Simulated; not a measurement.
Ge2Mo under changes of volume

One of the cells (15.041 Å³/atom); the others are scaled copies at fixed shape and fractional positions:

```
Mo Ge
1.0
    -1.66010    1.66010    4.09319
     1.66010   -1.66010    4.09319
     1.66010    1.66010   -4.09319
Mo Ge
1 2
Direct
  0.00000 0.00000 0.00000
  0.33833 0.33833 0.00000
  0.66167 0.66167 0.00000
```

The cell comes from a database or a generator and needn't be the stable form of this composition.

```yaml
Program: an electronic-structure code
Functional: r2SCAN
Potentials_or_basis: all-electron LAPW, scalar-relativistic
Cutoff: 238 eV (chosen from the basis error)
Basis_error_allowed: 0.002 eV/atom
k_mesh: 11 × 11 × 11
Occupations: fermi-dirac, width 0.05 eV
Spin: no spin polarisation
```

```csv
volume (Å³/atom),energy over the lowest point (meV/atom),pressure (GPa),largest force (eV/Å)
14.138,?,?,?
14.439,14.16,8.0,0.136
14.740,3.29,3.7,0.064
15.041,0.00,-0.1,0.001
15.341,3.48,-3.5,0.062
15.642,12.98,-6.5,0.118
15.943,27.86,-9.2,0.171
```

What does the run at 14.138 Å³/atom give?

Energy over the lowest point 33.54 meV/atom; pressure 12.8 GPa; largest force 0.213 eV/Å.

Worked out: A Birch-Murnaghan fit of order 3 (a polynomial in V^(-2/3)) to the other rows has its minimum at 15.03 Å³/atom with B0 = V·E''(V) = 180 GPa and B' = 4.8 at fixed shape and positions, which overstates the stiffness. It gives 33.57 meV/atom at 14.138 Å³/atom, against the run's 33.54, and -dE/dV = 12.8 GPa, against 12.8.

Energies are extrapolated to zero smearing.

The runs don't all hold the same shells in valence.

Timing: 7 timed runs behind this (r2SCAN single point; inputs of 3 atoms) took 33 to 39 s of wall time each (median 37 s), on 2 threads of Arm Neoverse V1. Launch command: `dft run input.yaml --threads 2 --pin off --max-ram 8192MiB --backend cpu --events-out ev --progress --plain --runs-dir out`. The hosts were shared, so the times are rough. The program was a development build.
